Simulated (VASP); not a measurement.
Input of a VASP 6.6.1 run:

File INCAR:

```
SYSTEM = BaO
PREC = Accurate
ENCUT = 520
EDIFF = 1E-6
ISMEAR = 0
SIGMA = 0.05
LREAL = .FALSE.
LASPH = .TRUE.
NELM = 100
ALGO = Fast
ISIF = 2
LWAVE = .FALSE.
LCHARG = .TRUE.
GGA = CA
LELF = .TRUE.
LVHAR = .TRUE.
NBANDS = 24
```

Contents of KPOINTS:

```
regular mesh
0
G
  6 6 6
  0 0 0
```

The input POSCAR:

```
BaO
1.0
    4.7592170000      0.0000000000      0.0000000000
    0.0000000000      4.7592170000      0.0892353187
    0.0000000000      0.0740879438      3.9513570000
Ba O
2 2
Direct
    0.0000000000      0.5000000000      0.2724600000
    0.5000000000      0.0000000000      0.7275400000
    0.5000000000      0.5000000000      0.0000000000
    0.0000000000      0.0000000000      0.0000000000
```

Potentials or basis: VASP PAW LDA potentials, release 64 (Ba_sv, O).

Run with:

```sh
$ cat potpaw_LDA.64/Ba_sv/POTCAR potpaw_LDA.64/O/POTCAR > POTCAR
$ mpirun -np 1 vasp_std > vasp.out
```

(1) Estimate the pressure.

(2) Predict the band gap on the k mesh.

Results:

(1) -5.0 GPa.

(2) 2.57 eV, indirect (least direct gap 2.63 eV).

Caveat: spin-orbit coupling is left out, which moves the levels of the heavy elements.

Cost: the LDA single point behind this (4 atoms in its input) needed 2.2 min of wall time on one MPI rank of Intel Xeon Platinum 8488C (Sapphire Rapids). The host was shared with other jobs.
